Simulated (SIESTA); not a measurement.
ZrO2 under changes of volume

One of the cells (14.917 Å³/atom); the others are scaled copies at fixed shape and fractional positions:

```
CELL_PARAMETERS angstrom
5.42060 0.00000 0.00000
-1.93807 5.06841 0.00000
-1.70992 -2.48582 4.88659
ATOMIC_POSITIONS crystal
Zr 0.50000 0.00000 0.00000
Zr 0.68254 0.81711 0.49966
Zr 0.31746 0.18289 0.50034
O 0.32644 0.82661 0.23045
O 0.87397 0.03165 0.28554
O 0.46460 0.62533 0.71211
O 0.12603 0.96835 0.71446
O 0.53540 0.37467 0.28789
O 0.67356 0.17339 0.76955
```

The cell comes from a database or a generator and needn't be the stable form of this composition.

* Program: SIESTA 5.4.2
* Functional: PBEsol
* Potentials or basis: PseudoDojo 0.4 standard (PBEsol files)
* Basis: DZP (energy shift 0.003 Ry; two zetas on semicore shells)
* Grid cutoff: 800 Ry
* Energy shift: 0.003 Ry
* k mesh: 4 × 4 × 4
* Occupations: fermi-dirac, width 0.05 eV
* Spin: no spin polarisation

| volume (Å³/atom) | energy over the lowest point (meV/atom) | pressure (GPa) | gap on the mesh (eV) | largest force (eV/Å) |
| --- | --- | --- | --- | --- |
| 14.022 | ? | ? | ? | ? |
| 14.320 | 27.66 | 11.2 | 3.93 | 0.980 |
| 14.619 | 10.90 | 6.8 | 3.86 | 0.654 |
| 14.917 | 1.93 | 2.9 | 3.79 | 0.352 |
| 15.215 | 0.00 | -0.7 | 3.73 | 0.130 |
| 15.514 | 4.44 | -4.0 | 3.66 | 0.188 |
| 15.812 | 14.59 | -6.9 | 3.59 | 0.427 |

Problem. What does the run at 14.022 Å³/atom give?

Solution. Energy over the lowest point 53.04 meV/atom; pressure 16.1 GPa; gap on the mesh 4.01 eV; largest force 1.332 eV/Å.

Worked out: A Birch-Murnaghan fit of order 3 (a polynomial in V^(-2/3)) to the other rows has its minimum at 15.15 Å³/atom with B0 = V·E''(V) = 177 GPa and B' = 4.1 at fixed shape and positions, which overstates the stiffness. It gives 52.98 meV/atom at 14.022 Å³/atom, against the run's 53.04, and -dE/dV = 16.1 GPa, against 16.1. A straight line through the other rows of the gap, of slope -3.4 eV per unit of ln V, extrapolates to 4.00 eV, against the run's 4.01.

Energies are extrapolated to zero smearing.

Caveats: the basis of atomic orbitals isn't converged, which shifts pressures, moduli and gaps; forces of over 1 eV/Å show positions far from the minimum, so gaps and moduli don't describe the material at rest (some runs).

A mesh can miss the band edges. Spin-orbit coupling on Zr is left out.

Run times: 7 timed runs behind this (PBEsol single point; inputs of 9 atoms) took 6.8 to 9.9 min of wall time each (median 7.8 min), on one thread of Intel Xeon at 2.5 GHz (Skylake/Cascade Lake). Launch command of the longest: `siesta < ZrO2.fdf > ZrO2.out 2>&1`. The hosts were shared, so the times are rough.
